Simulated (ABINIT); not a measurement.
Crystal: FeB2.

```
Fe B
1.0
     3.04500    0.00000    0.00000
    -1.52250    2.63705    0.00000
     0.00000    0.00000    3.03500
Fe B
1 2
Direct
  0.00000 0.00000 0.00000
  0.66667 0.33333 0.50000
  0.33333 0.66667 0.50000
```

Base run:

```yaml
Program: ABINIT 10.8.3 (patched build)
Functional: LDA
Potentials_or_basis: PseudoDojo NC SR LDA v0.4.1 standard
Cutoff: 1252 eV
k_mesh: 8 × 8 × 7
Occupations: fermi-dirac, width 0.05 eV
Spin: collinear spin, ferromagnetic start
Starting_moments: "[3.0, 0.0, 0.0] μB"
```

Its results: pressure -27.4 GPa; net moment 1.90 μB per cell; site moments Fe +1.79; B +0.05 μB.

The run is repeated on the same cell with these changes: k mesh from 8 × 8 × 7 to 12 × 12 × 10, shifted. What comes out?

Pressure -26.5 GPa; net moment 2.03 μB per cell; site moments Fe +1.88; B +0.07 μB.

Caveats: so large a pressure means that the cell lies far from this level's equilibrium, or that cutoff or potentials fall short; a cell with one magnetic atom can't hold antiferromagnetic order, which such compounds often take.

Not every run made on this cell is shown here.

Timing: of two timed runs behind this (inputs of 3 atoms), the shorter took 29 s of wall time and the longer 2.8 min, on 4 MPI ranks of Arm Neoverse V2. For example: LDA single point, 29 s. The hosts were shared with other jobs.
